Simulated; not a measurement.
## How settings move the results for LaAg

```yaml
crystal:
  lattice:
    - [3.76000, 0.00000, 0.00000]
    - [0.00000, 3.76000, 0.00000]
    - [0.00000, 0.00000, 3.76000]
  atoms:
    - { symbol: La, position: [0.50000, 0.50000, 0.50000] }
    - { symbol: Ag, position: [0.00000, 0.00000, 0.00000] }
```

Atoms are numbered in the order listed.

The cell is COD entry 9008798, as deposited and not checked against the literature; nothing was relaxed.

Spin–orbit coupling is left out, though it moves levels of the heavy atoms by tenths of an eV or more.

Theory: DFT, PBE, all-electron LAPW, scalar-relativistic.

Sampling and basis: a Γ-centred 9×9×9 k mesh, Fermi–Dirac smearing of 0.08 eV, basis error target 0.25 meV/atom, no spin polarisation. One setting is then changed at a time.

```json
{"filling": "Fermi–Dirac 0.08 eV (base)", "energy at zero smearing less the base's (meV/atom)": "0.0", "P (GPa)": "3.26", "cutoff chosen (eV)": "194"}
{"filling": "tetrahedron", "energy at zero smearing less the base's (meV/atom)": "?", "P (GPa)": "–", "cutoff chosen (eV)": "194"}
{"filling": "Gaussian 0.2 eV", "energy at zero smearing less the base's (meV/atom)": "-0.1", "P (GPa)": "3.26", "cutoff chosen (eV)": "194"}
{"filling": "Gaussian 0.05 eV", "energy at zero smearing less the base's (meV/atom)": "-0.4", "P (GPa)": "3.24", "cutoff chosen (eV)": "194"}
{"filling": "Fermi–Dirac 0.01 eV", "energy at zero smearing less the base's (meV/atom)": "-0.3", "P (GPa)": "3.25", "cutoff chosen (eV)": "194"}
{"filling": "Fermi–Dirac 0.15 eV", "energy at zero smearing less the base's (meV/atom)": "?", "P (GPa)": "3.29", "cutoff chosen (eV)": "194"}
```

**Question.** What belongs in the row "tetrahedron", column "energy at zero smearing less the base's (meV/atom)"?

**Answer.** 3.5.

**Question.** What belongs in the row "Fermi–Dirac 0.15 eV", column "energy at zero smearing less the base's (meV/atom)"?

**Answer.** 2.6.

Timing: 6 timed runs behind this (inputs of 2 atoms) took 9.5 to 30 s of wall time each (median 12 s), on one thread (processor not recorded). The program was a development build.
